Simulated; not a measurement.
**CoO$_{2}$ (C2/m)**

Method: DFT PBE+D3(BJ), scalar-relativistic, plane waves, PAW.

Plane waves to 420 eV, a k mesh through Γ of 18×18×10 on the computed 3-atom cell and Gaussian smearing (0.10 eV); collinear spin from starting moments 0.68 0 0 μB.

The structure is relaxed at this level of theory with its symmetry kept. Whether it is the stable form of this composition wasn't checked.

```cif
data_structure
_symmetry_space_group_name_H-M 'P 1'
_symmetry_Int_Tables_number 1
_cell_length_a 2.8067
_cell_length_b 2.8067
_cell_length_c 4.3701
_cell_angle_alpha 90.158
_cell_angle_beta 90.158
_cell_angle_gamma 59.995
_cell_volume 29.81
loop_
_atom_site_label
_atom_site_type_symbol
_atom_site_fract_x
_atom_site_fract_y
_atom_site_fract_z
_atom_site_occupancy
Co1 Co 0.36333 0.36333 0.21667 1
O1 O 0.69726 0.69726 0.42981 1
O2 O 0.02941 0.02941 0.00352 1
```

| Item | Value |
| --- | --- |
| Space group | C2/m (No. 12) |
| Volume per atom | 67.1 bohr³ |
| Kohn–Sham band gap | none (metal) |
| Density of states at the Fermi level | 2.35 states/eV per cell |
| Löwdin character within 0.5 eV of the Fermi level | Co 3d 66 %, O 2p 33 % |
| Bader charges (e) | Co (1 in the cell) 1.52, O (2 in the cell) -0.76 |
| Total moment | 0.88 μB per cell |
| Site moments (μB; atoms counted from 1 over the whole cell) | Co (atom 1) 0.62, O (atom 2) 0.09, O (atom 3) 0.09 |

The cell holds one magnetic atom, so it can only be ferromagnetic; an antiferromagnetic order may lie lower.

Only this magnetic start was tried.

Cost: 1 run of about 3.4 core-minutes, on Arm Neoverse V2 (shared hosts).